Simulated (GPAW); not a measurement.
# SiC (Moissanite) (P6_3mc) in GPAW: a series of runs

One crystal, SiC (Moissanite), is run at these levels: PBEsol; tasks: relaxation of cell and atoms.

Everything below comes from runs of GPAW 26.7.0. Logs are shortened: lines on timing, memory, paths and dates and some standing lists are left out, and cuts for length are marked. The log counts tension as positive stress, the text compression.

## 1. Starting point

The structure is hexagonal, space group P6_3mc (No. 186). The conventional cell has a = 3.076 Å, b = 3.076 Å, c = 5.048 Å, α = 90.00°, β = 90.00°, γ = 120.00°. Si (site symmetry 3m) is surrounded by 4 C at 1.87 to 1.94 Å. C (site symmetry 3m) is surrounded by 4 Si at 1.87 to 1.94 Å.

## 2. Relaxation of cell and atoms, PBEsol, target pressure 20 GPa, at which the enthalpy is minimised

File run.py:

```python
from ase import Atoms
from ase.filters import FrechetCellFilter
from ase.io import write
from ase.optimize import BFGS
from ase.units import GPa
from gpaw import GPAW, PW, setup_paths

setup_paths.insert(0, '.')

atoms = Atoms(['Si', 'Si', 'C', 'C'],
              cell=[[3.076, 0.0, 0.0],
                    [-1.538, 2.663894142, 0.0],
                    [0.0, 0.0, 5.048]],
              scaled_positions=[[0.6666666667, 0.3333333333, 0.5],
                                [0.3333333333, 0.6666666667, 0.0],
                                [0.6666666667, 0.3333333333, 0.885],
                                [0.3333333333, 0.6666666667, 0.385]],
              pbc=True)

calc = GPAW(mode=PW(800),
            xc='PBEsol',
            kpts={'size': (7, 7, 4), 'gamma': True},
            occupations={'name': 'fermi-dirac', 'width': 0.05},
            nbands=18,
            convergence={'density': 1e-05, 'forces': 0.0001},
            maxiter=150,
            txt='gpaw.txt')
atoms.calc = calc
opt = BFGS(FrechetCellFilter(atoms, scalar_pressure=20 * GPa), trajectory='relax.traj', logfile='-')
done = opt.run(fmax=0.02, steps=60)
calc.write('gs.gpw')
write('result.traj', atoms)
print('Converged:', done)
print('Cell:', atoms.cell.cellpar().round(4))
print('Volume:', round(atoms.get_volume(), 4))
print(atoms.get_scaled_positions().round(5))
```

Potentials or basis: PAW data sets generated in the run's folder for this functional, pw.

On the command line:

```
gpaw-setup -f PBEsol C Si
OMP_NUM_THREADS=1 python run.py
```

gpaw.txt:

```text
__  _  _
 | _ |_)|_||  |
 |__||  | ||/\| - 26.7.0

Input parameters:
  mode=PW(ecut=800.0),
  convergence={'density': 1e-05, 'forces': 0.0001},
  kpts=MonkhorstPack(size=(7, 7, 4), gamma=True),
  maxiter=150,
  nbands=18,
  occupations=Occupations(name='fermi-dirac', width=0.05),
  xc=XC(name='PBEsol')

Diagonalizing LCAO Hamiltonian
Converting LCAO to pw mode

           C

           Si
        C

        Si

Atoms  # Å, Bohr magnetons
|   | symbol |         x |        y |        z |    initial magnetic moments |
|---|--------|-----------|----------|----------|-----------------------------|
| 0 |     Si |  1.538000 | 0.887965 | 2.524000 | ( 0.0000,  0.0000,  0.0000) |
| 1 |     Si | -0.000000 | 1.775929 | 0.000000 | ( 0.0000,  0.0000,  0.0000) |
| 2 |      C |  1.538000 | 0.887965 | 4.467480 | ( 0.0000,  0.0000,  0.0000) |
| 3 |      C | -0.000000 | 1.775929 | 1.943480 | ( 0.0000,  0.0000,  0.0000) |

Unit cell  # Å
| periodic |         x |        y |        z |  lengths |     angles |
|----------|-----------|----------|----------|----------|------------|
|      yes |  3.076000 | 0.000000 | 0.000000 | 3.076000 |  90.000000 |
|      yes | -1.538000 | 2.663894 | 0.000000 | 3.076000 |  90.000000 |
|      yes |  0.000000 | 0.000000 | 5.048000 | 5.048000 | 120.000000 |

Number of symmetries: 6
Symmetry operations  # r_c * U_cc + t_c -> r_c
|   | kind |            matrix            |
|---|------|------------------------------|
| 0 |  σ   |  1, 1, 0,  0,-1, 0,  0, 0, 1 |
| 1 |  E   |  1, 0, 0,  0, 1, 0,  0, 0, 1 |
| 2 |  C3  |  0, 1, 0, -1,-1, 0,  0, 0, 1 |
| 3 |  σ   |  0,-1, 0, -1, 0, 0,  0, 0, 1 |
| 4 |  σ   | -1, 0, 0,  1, 1, 0,  0, 0, 1 |
| 5 |  C3  | -1,-1, 0,  1, 0, 0,  0, 0, 1 |

BZ-sampling:
  Number of BZ points: 196
  Number of IBZ points: 28
[... 169 lines left out ...]
|          4 |         6.926 |     2.000 |
|          5 |         8.216 |     2.000 |
[... 8 lines left out ...]
|         14 |        17.125 |     0.000 |
|         15 |        19.746 |     0.000 |
|        ... |               |           |
|         17 |        19.787 |     0.000 |

Gap: 2.479 eV
Transition (v -> c):
  (s=0, k=0, n=7, [0.00, 0.00, 0.00]) -> (s=0, k=22, n=8, [0.43, 0.29, 0.00])
Direct/indirect transitions are different
Direct gap: 4.015 eV
Transition at: (s=0, k=19, n=7, [0.43, 0.00, 0.00])

Stress tensor  # eV/Ang^3
|         x |         y |        z |
|-----------|-----------|----------|
| -0.019864 |  0.000000 | 0.000000 |
|  0.000000 | -0.019864 | 0.000000 |
|  0.000000 |  0.000000 | 0.012275 |

Forces  # eV/Ang
|        x |        y |        z |
|----------|----------|----------|
| -0.00000 |  0.00000 |  0.75869 |  # Si   0
|  0.00000 |  0.00000 |  0.75869 |  # Si   1
|  0.00000 | -0.00000 | -0.75867 |  # C    2
| -0.00000 |  0.00000 | -0.75865 |  # C    3

Interpolating wave functions to new cell

           C

           Si
        C

        Si

Atoms  # Å, Bohr magnetons
|   | symbol |         x |        y |        z |    initial magnetic moments |
|---|--------|-----------|----------|----------|-----------------------------|
| 0 |     Si |  1.532049 | 0.884529 | 2.522036 | ( 0.0000,  0.0000,  0.0000) |
| 1 |     Si | -0.000000 | 1.769058 | 0.010784 | ( 0.0000,  0.0000,  0.0000) |
| 2 |      C |  1.532049 | 0.884529 | 4.434132 | ( 0.0000,  0.0000,  0.0000) |
| 3 |      C | -0.000000 | 1.769058 | 1.922881 | ( 0.0000,  0.0000,  0.0000) |

Unit cell  # Å
| periodic |         x |         y |        z |  lengths |     angles |
|----------|-----------|-----------|----------|----------|------------|
|      yes |  3.064099 | -0.000000 | 0.000000 | 3.064099 |  90.000000 |
|      yes | -1.532049 |  2.653587 | 0.000000 | 3.064099 |  90.000000 |
|      yes |  0.000000 |  0.000000 | 5.022504 | 5.022504 | 120.000000 |

Number of symmetries: 6
Symmetry operations  # r_c * U_cc + t_c -> r_c
|   | kind |            matrix            |
|---|------|------------------------------|
| 0 |  σ   |  1, 1, 0,  0,-1, 0,  0, 0, 1 |
| 1 |  E   |  1, 0, 0,  0, 1, 0,  0, 0, 1 |
| 2 |  C3  |  0, 1, 0, -1,-1, 0,  0, 0, 1 |
| 3 |  σ   |  0,-1, 0, -1, 0, 0,  0, 0, 1 |
| 4 |  σ   | -1, 0, 0,  1, 1, 0,  0, 0, 1 |
| 5 |  C3  | -1,-1, 0,  1, 0, 0,  0, 0, 1 |

BZ-sampling:
  Number of BZ points: 196
  Number of IBZ points: 28
[... 211 lines left out ...]
        Si

Atoms  # Å, Bohr magnetons
|   | symbol |         x |        y |        z |    initial magnetic moments |
|---|--------|-----------|----------|----------|-----------------------------|
| 0 |     Si |  1.510783 | 0.872251 | 2.506172 | ( 0.0000,  0.0000,  0.0000) |
| 1 |     Si | -0.000000 | 1.744502 | 0.036085 | ( 0.0000,  0.0000,  0.0000) |
| 2 |      C |  1.510783 | 0.872251 | 4.335965 | ( 0.0000,  0.0000,  0.0000) |
| 3 |      C | -0.000000 | 1.744502 | 1.865882 | ( 0.0000,  0.0000,  0.0000) |

Unit cell  # Å
| periodic |         x |        y |        z |  lengths |     angles |
|----------|-----------|----------|----------|----------|------------|
|      yes |  3.021567 | 0.000000 | 0.000000 | 3.021567 |  90.000000 |
|      yes | -1.510783 | 2.616754 | 0.000000 | 3.021567 |  90.000000 |
|      yes |  0.000000 | 0.000000 | 4.940170 | 4.940170 | 120.000000 |

Number of symmetries: 6
Symmetry operations  # r_c * U_cc + t_c -> r_c
|   | kind |            matrix            |
|---|------|------------------------------|
| 0 |  σ   |  1, 1, 0,  0,-1, 0,  0, 0, 1 |
| 1 |  E   |  1, 0, 0,  0, 1, 0,  0, 0, 1 |
| 2 |  C3  |  0, 1, 0, -1,-1, 0,  0, 0, 1 |
| 3 |  σ   |  0,-1, 0, -1, 0, 0,  0, 0, 1 |
| 4 |  σ   | -1, 0, 0,  1, 1, 0,  0, 0, 1 |
| 5 |  C3  | -1,-1, 0,  1, 0, 0,  0, 0, 1 |

BZ-sampling:
  Number of BZ points: 196
  Number of IBZ points: 28
[... 129 lines left out ...]
SCF iterations
|iter     | |      energy | eigst |  dens |force |
|---------|-|-------------|-------|-------|------|
|iter:   1| |  -31.749102 | -0.28 |       |      |
|iter:   2| |  -31.723368 | -3.08 | -1.33 |      |
|iter:   3| |  -31.577500 | -2.25 | -1.36 |      |
|iter:   4| |  -31.574225 | -3.68 | -2.11 |      |
|iter:   5| |  -31.574246c| -5.17 | -2.76 |      |
|iter:   6| |  -31.574268c| -5.84 | -3.11 |      |
|iter:   7| |  -31.574268c| -7.74c| -4.03 |      |
|iter:   8| |  -31.574268c| -8.15c| -4.64 |      |
|iter:   9| |  -31.574268c| -8.88c| -5.52c|      |
|iter:  10| |  -31.574268c| -9.71c| -5.88c|-3.98 |
|iter:  11| |  -31.574268c|-10.53c| -6.73c|-4.84c|

Converged in 11 steps
Energy contributions relative to reference atoms: (reference = -17789.317351)

Energy contributions:
  Kinetic:          45.694869
  Coulomb:         -37.676173
  Zero:             -0.038506
  External:          0.000000
  Xc:              -39.554458
  Entropy:          -0.000000
  Spinorbit:         0.000000
  ----------------------------
  Free energy:     -31.574268
  Extrapolated:    -31.574268

dipole moment: (-0.000002, -0.000002, -8.539763)  # |e|*Ang

Fermi level: 10.207
Eigenvalues  # (at kpt = [0.000, 0.000, 0.000])
| band index |      eig [eV] | occ [0-2] |
|------------|---------------|-----------|
|          0 |        -7.052 |     2.000 |
|          1 |        -3.159 |     2.000 |
|          2 |        -0.177 |     2.000 |
|          3 |         7.688 |     2.000 |
|          4 |         7.688 |     2.000 |
|          5 |         8.755 |     2.000 |
[... 13 lines left out ...]
Gap: 2.170 eV
Transition (v -> c):
  (s=0, k=0, n=7, [0.00, 0.00, 0.00]) -> (s=0, k=22, n=8, [0.43, 0.29, 0.00])
Direct/indirect transitions are different
Direct gap: 3.926 eV
Transition at: (s=0, k=19, n=7, [0.43, 0.00, 0.00])

Stress tensor  # eV/Ang^3
|         x |         y |         z |
|-----------|-----------|-----------|
| -0.084133 | -0.000000 |  0.000000 |
| -0.000000 | -0.084133 |  0.000000 |
|  0.000000 |  0.000000 | -0.128654 |

Forces  # eV/Ang
|        x |       y |        z |
|----------|---------|----------|
|  0.00000 | 0.00000 | -0.63832 |  # Si   0
| -0.00000 | 0.00000 | -0.63820 |  # Si   1
| -0.00000 | 0.00000 |  0.63829 |  # C    2
| -0.00000 | 0.00000 |  0.63819 |  # C    3

Interpolating wave functions to new cell

           C

           Si
        C

        Si

Atoms  # Å, Bohr magnetons
|   | symbol |         x |        y |        z |    initial magnetic moments |
|---|--------|-----------|----------|----------|-----------------------------|
| 0 |     Si |  1.508701 | 0.871049 | 2.499005 | ( 0.0000,  0.0000,  0.0000) |
| 1 |     Si | -0.000000 | 1.742098 | 0.029171 | ( 0.0000,  0.0000,  0.0000) |
| 2 |      C |  1.508701 | 0.871049 | 4.342435 | ( 0.0000,  0.0000,  0.0000) |
| 3 |      C | -0.000000 | 1.742098 | 1.872602 | ( 0.0000,  0.0000,  0.0000) |

Unit cell  # Å
| periodic |         x |        y |         z |  lengths |     angles |
|----------|-----------|----------|-----------|----------|------------|
|      yes |  3.017402 | 0.000000 |  0.000000 | 3.017402 |  90.000000 |
|      yes | -1.508701 | 2.613147 | -0.000000 | 3.017402 |  90.000000 |
|      yes |  0.000000 | 0.000000 |  4.939667 | 4.939667 | 120.000000 |

Number of symmetries: 6
Symmetry operations  # r_c * U_cc + t_c -> r_c
|   | kind |            matrix            |
|---|------|------------------------------|
| 0 |  σ   |  1, 1, 0,  0,-1, 0,  0, 0, 1 |
| 1 |  E   |  1, 0, 0,  0, 1, 0,  0, 0, 1 |
| 2 |  C3  |  0, 1, 0, -1,-1, 0,  0, 0, 1 |
| 3 |  σ   |  0,-1, 0, -1, 0, 0,  0, 0, 1 |
| 4 |  σ   | -1, 0, 0,  1, 1, 0,  0, 0, 1 |
| 5 |  C3  | -1,-1, 0,  1, 0, 0,  0, 0, 1 |

BZ-sampling:
  Number of BZ points: 196
  Number of IBZ points: 28
[... 121 lines left out ...]
convergence criteria:
- Maximum integral of absolute [dens]ity change: 1e-05 electrons / valence electron
- Maximum change in the atomic [forces] across last 2 cycles: 0.0001 eV/Ang OR
Maximum error relative to the maximum force is below inf
- Maximum [total energy] change in last 3 cyles: 0.0005 eV / valence electron
- Maximum integral of absolute [eigenst]ate change: 4e-08 eV^2 / valence electron
maximum number of iterations: 150

SCF iterations
|iter     | |      energy | eigst |  dens |force |
|---------|-|-------------|-------|-------|------|
|iter:   1| |  -31.588856 | -1.66 |       |      |
|iter:   2| |  -31.587124 | -4.39 | -1.96 |      |
|iter:   3| |  -31.577102 | -3.52 | -1.99 |      |
|iter:   4| |  -31.576903 | -4.97 | -2.78 |      |
|iter:   5| |  -31.576903c| -7.03 | -3.52 |      |
|iter:   6| |  -31.576904c| -7.86c| -3.93 |      |
|iter:   7| |  -31.576904c| -8.34c| -4.76 |      |
|iter:   8| |  -31.576904c| -9.21c| -5.55c|      |
|iter:   9| |  -31.576904c|-10.01c| -6.02c|-4.15c|

Converged in 9 steps
Energy contributions relative to reference atoms: (reference = -17789.317351)

Energy contributions:
  Kinetic:          46.282184
  Coulomb:         -38.128057
  Zero:             -0.039178
  External:          0.000000
  Xc:              -39.691853
  Entropy:          -0.000000
  Spinorbit:         0.000000
  ----------------------------
  Free energy:     -31.576904
  Extrapolated:    -31.576904

dipole moment: (-0.000002, -0.000002, -8.566105)  # |e|*Ang

Fermi level: 10.215
Eigenvalues  # (at kpt = [0.000, 0.000, 0.000])
| band index |      eig [eV] | occ [0-2] |
|------------|---------------|-----------|
|          0 |        -7.042 |     2.000 |
|          1 |        -3.167 |     2.000 |
|          2 |        -0.118 |     2.000 |
|          3 |         7.703 |     2.000 |
|          4 |         7.704 |     2.000 |
|          5 |         8.866 |     2.000 |
[... 42 lines left out ...]
        Si

Atoms  # Å, Bohr magnetons
|   | symbol |         x |        y |        z |    initial magnetic moments |
|---|--------|-----------|----------|----------|-----------------------------|
| 0 |     Si |  1.502252 | 0.867325 | 2.485765 | ( 0.0000,  0.0000,  0.0000) |
| 1 |     Si | -0.000000 | 1.734651 | 0.022675 | ( 0.0000,  0.0000,  0.0000) |
| 2 |      C |  1.502252 | 0.867325 | 4.336999 | ( 0.0000,  0.0000,  0.0000) |
| 3 |      C | -0.000000 | 1.734651 | 1.873907 | ( 0.0000,  0.0000,  0.0000) |

Unit cell  # Å
| periodic |         x |        y |         z |  lengths |     angles |
|----------|-----------|----------|-----------|----------|------------|
|      yes |  3.004503 | 0.000000 | -0.000000 | 3.004503 |  90.000000 |
|      yes | -1.502252 | 2.601976 |  0.000000 | 3.004503 |  90.000000 |
|      yes |  0.000000 | 0.000000 |  4.926182 | 4.926182 | 120.000000 |

Number of symmetries: 6
Symmetry operations  # r_c * U_cc + t_c -> r_c
|   | kind |            matrix            |
|---|------|------------------------------|
| 0 |  σ   |  1, 1, 0,  0,-1, 0,  0, 0, 1 |
| 1 |  E   |  1, 0, 0,  0, 1, 0,  0, 0, 1 |
| 2 |  C3  |  0, 1, 0, -1,-1, 0,  0, 0, 1 |
| 3 |  σ   |  0,-1, 0, -1, 0, 0,  0, 0, 1 |
| 4 |  σ   | -1, 0, 0,  1, 1, 0,  0, 0, 1 |
| 5 |  C3  | -1,-1, 0,  1, 0, 0,  0, 0, 1 |

BZ-sampling:
  Number of BZ points: 196
  Number of IBZ points: 28
[... 189 lines left out ...]
Stress tensor  # eV/Ang^3
|         x |         y |         z |
|-----------|-----------|-----------|
| -0.123663 | -0.000000 |  0.000000 |
| -0.000000 | -0.123663 | -0.000000 |
|  0.000000 | -0.000000 | -0.124397 |

Forces  # eV/Ang
|        x |        y |        z |
|----------|----------|----------|
|  0.00000 |  0.00000 | -0.00128 |  # Si   0
| -0.00000 |  0.00000 | -0.00128 |  # Si   1
|  0.00000 | -0.00000 |  0.00133 |  # C    2
|  0.00000 |  0.00000 |  0.00132 |  # C    3

# Writing to gs.gpw (mode='')
```

Wall time 86 s (1 thread of Arm Neoverse V1, shared host); peak memory 0.22 GiB.

Results:

* Free energy: -31.5309 eV
* Relaxed volume: 9.63 Å³/atom
* Relaxed cell: a = 3.005 Å, b = 3.005 Å, c = 4.926 Å, α = 90.00°, β = 90.00°, γ = 120.00°
* Space group after relaxing (to 0.05 Å): P6_3mc (No. 186)
* Energy change on relaxing (the enthalpy is what falls): +36.5 meV/atom
* Ionic steps: 5
* Pressure after relaxing: 19.9 GPa
* Band gap on the k mesh: 2.32 eV, indirect (least direct gap 4.05 eV)

The path:
```csv
step,energy change (eV),largest force (eV/Å),pressure (GPa),volume (Å³)
1,0.0000,0.7587,1.47,41.36
2,-0.0165,0.4262,4.26,40.84
3,0.1025,0.6383,15.86,39.06
4,0.0998,0.3035,16.58,38.95
5,0.1458,0.0013,19.85,38.51
```

Final structure:
```yaml
crystal:
  lattice:
    - [3.00450, 0.00000, 0.00000]
    - [-1.50225, 2.60198, 0.00000]
    - [0.00000, 0.00000, 4.92618]
  atoms:
    - { symbol: Si, position: [0.66667, 0.33333, 0.50460] }
    - { symbol: Si, position: [0.33333, 0.66667, 0.00460] }
    - { symbol: C, position: [0.66667, 0.33333, 0.88040] }
    - { symbol: C, position: [0.33333, 0.66667, 0.38040] }
```

Levels at points of the mesh, in eV from the valence-band top:
```tsv
k point	band 5	band 6	band 7	band 8	band 9	band 10	band 11	band 12
(0.00, 0.00, 0.00)	-1.36	-0.11	0.00	0.00	5.34	6.94	7.01	7.01
(0.00, 0.00, 0.50)	-0.73	-0.73	-0.73	-0.73	6.44	6.44	7.65	7.65
```

Caveat: the real-space grid changes only in steps as the cell moves; an odd mesh through Γ misses points on the zone boundary, where band edges often lie.

## 3. Relaxation of cell and atoms, PBEsol, target pressure 30 GPa, at which the enthalpy is minimised

run.py, as its differences from that of step 2:

```diff
@@ -28,3 +28,3 @@
 atoms.calc = calc
-opt = BFGS(FrechetCellFilter(atoms, scalar_pressure=20 * GPa), trajectory='relax.traj', logfile='-')
+opt = BFGS(FrechetCellFilter(atoms, scalar_pressure=30 * GPa), trajectory='relax.traj', logfile='-')
 done = opt.run(fmax=0.02, steps=60)
```

Potentials or basis: PAW data sets generated in the run's folder for this functional, pw.

On the command line:

```
gpaw-setup -f PBEsol C Si
OMP_NUM_THREADS=1 python run.py
```

It took 90 s on 1 thread of Arm Neoverse V1, shared host; peak memory 0.22 GiB.

The run converged. Its results:

```yaml
Free_energy: -31.3400 eV
Relaxed_volume: 9.32 Å³/atom
Relaxed_cell: a = 2.972 Å, b = 2.972 Å, c = 4.873 Å, α = 90.00°, β = 90.00°, γ = 120.00°
Space_group_after_relaxing_to_0.05_Å: P6_3mc (No. 186)
Energy_change_on_relaxing_the_enthalpy_is_what_falls: +84.2 meV/atom
Ionic_steps: 6
Pressure_after_relaxing: 30.0 GPa
Band_gap_on_the_k_mesh: 2.27 eV, indirect (least direct gap 4.11 eV)
```

The path:
```tsv
step	energy change (eV)	largest force (eV/Å)	pressure (GPa)	volume (Å³)
1	0.0000	0.7587	1.47	41.36
2	-0.0072	0.4328	5.93	40.56
3	0.3247	0.8934	28.07	37.53
4	0.2846	0.2998	27.28	37.60
5	0.3293	0.0193	29.63	37.33
6	0.3367	0.0008	29.99	37.29
```

Final structure:
```cif
data_structure
_symmetry_space_group_name_H-M 'P 1'
_symmetry_Int_Tables_number 1
_cell_length_a 2.9725
_cell_length_b 2.9725
_cell_length_c 4.8734
_cell_angle_alpha 90.000
_cell_angle_beta 90.000
_cell_angle_gamma 120.000
_cell_volume 37.29
loop_
_atom_site_label
_atom_site_type_symbol
_atom_site_fract_x
_atom_site_fract_y
_atom_site_fract_z
_atom_site_occupancy
Si1 Si 0.66667 0.33333 0.50461 1
Si2 Si 0.33333 0.66667 0.00461 1
C1 C 0.66667 0.33333 0.88039 1
C2 C 0.33333 0.66667 0.38039 1
```

Levels at points of the mesh, in eV from the valence-band top:
| k point | band 4 | band 5 | band 6 | band 7 | band 8 | band 9 | band 10 | band 11 | band 12 | band 13 |
| --- | --- | --- | --- | --- | --- | --- | --- | --- | --- | --- |
| (0.00, 0.00, 0.00) | -1.38 | -1.38 | -0.11 | 0.00 | 0.00 | 5.62 | 7.21 | 7.21 | 7.27 | 8.63 |
| (0.00, 0.00, 0.50) | -4.67 | -0.74 | -0.74 | -0.74 | -0.74 | 6.72 | 6.72 | 7.84 | 7.84 | 7.84 |

Caveat: the real-space grid changes only in steps as the cell moves; an odd mesh through Γ misses points on the zone boundary, where band edges often lie.
